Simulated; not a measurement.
# NaNiO2: the cost of one run

Method: DFT r²SCAN+U (U_eff = 1 eV on Ni d), plane waves, PAW.

### 1 The system as given

It takes space group C2/m (No. 12, monoclinic). Conventional cell: a = 5.330 Å, b = 2.860 Å, c = 5.590 Å, α = 90.00°, β = 110.50°, γ = 90.00°. Around Na (site symmetry 2/m) lie 6 O at 2.29 to 2.34 Å. Ni (site symmetry 2/m) has 6 O at 1.95 to 2.17 Å in its first shell of neighbours. Around O (site symmetry m) lie 3 Ni at 1.95 to 2.17 Å and 3 Na at 2.29 to 2.34 Å.

Cell or atoms stand a little off a more symmetric structure (R-3m at a tolerance of 0.3 Å), so results at this geometry aren't those of that ideal crystal.

Coordinates:

```
CELL_PARAMETERS angstrom
2.66500 -1.43000 0.00000
2.66500 1.43000 0.00000
-1.95766 0.00000 5.23600
ATOMIC_POSITIONS crystal
Na 0.50000 0.50000 0.50000
Ni 0.00000 0.00000 0.00000
O 0.27800 0.27800 0.79500
O 0.72200 0.72200 0.20500
```

Magnetic order typed: ferromagnetic.

An earlier series on this cell reached its lowest free state from «from atoms, symmetry kept, no search», perhaps among other starts.

### 2 Random orbitals: single harmonics, second filling

input.yaml

```yaml
crystal:
  lattice:
    - [2.6650007, -1.43000038, 0.0]
    - [2.6650007, 1.43000038, 0.0]
    - [-1.95766052, 0.0, 5.23600138]
  atoms:
    - { symbol: Na, position: [0.5, 0.5, 0.5] }
    - { symbol: Ni, position: [0.0, 0.0, 0.0], spin: 1.0 }
    - { symbol: O, position: [0.278, 0.278, 0.795] }
    - { symbol: O, position: [0.722, 0.722, 0.205] }
basis:
  ecutwfc: 500
  ecutrho_ratio: 4
kpoints:
  mp_grid: { grid: [8, 8, 4] }
hamiltonian:
  xc: r2scan
  hubbard:
    sites:
      - { site: 1, l: d, u_eff: 1.0, starting_ns: [{ spin: up, occupation_matrix: s1up }, { spin: down, occupation_matrix: s1down }] }
    occupation_matrices:
      s1up:
        matrix:
          - [0.97, 0.0, 0.0, 0.0, 0.0]
          - [0.0, 0.97, 0.0, 0.0, 0.0]
          - [0.0, 0.0, 0.97, 0.0, 0.0]
          - [0.0, 0.0, 0.0, 0.02, 0.0]
          - [0.0, 0.0, 0.0, 0.0, 0.97]
      s1down:
        matrix:
          - [0.97, 0.0, 0.0, 0.0, 0.0]
          - [0.0, 0.02, 0.0, 0.0, 0.0]
          - [0.0, 0.0, 0.02, 0.0, 0.0]
          - [0.0, 0.0, 0.0, 0.97, 0.0]
          - [0.0, 0.0, 0.0, 0.0, 0.97]
    ns_hold: { iters: 5 }
scf:
  occupations: { method: gaussian, width: 0.05 }
  lower_state_search: "off"
  max_iter: 150
output:
  forces: true
  stress: true
  eigenvalues: true
  populations: true
  hubbard: { sites: [{ site: 1, l: d }] }
magnetization:
  spin_polarized: true
```

The typed matrices put 0.97 on the chosen orbitals and 0.02 on the others, and are held for 5 cycles.

Command:

```console
$ dft run input.yaml --threads 4 --pin off --max-ram 6144MiB --backend cpu --events-out ev --progress --plain --runs-dir out
```

What time and memory should one allow on 4 threads of Arm Neoverse V2, shared host?

About 13 s, with a peak of 0.63 GiB.
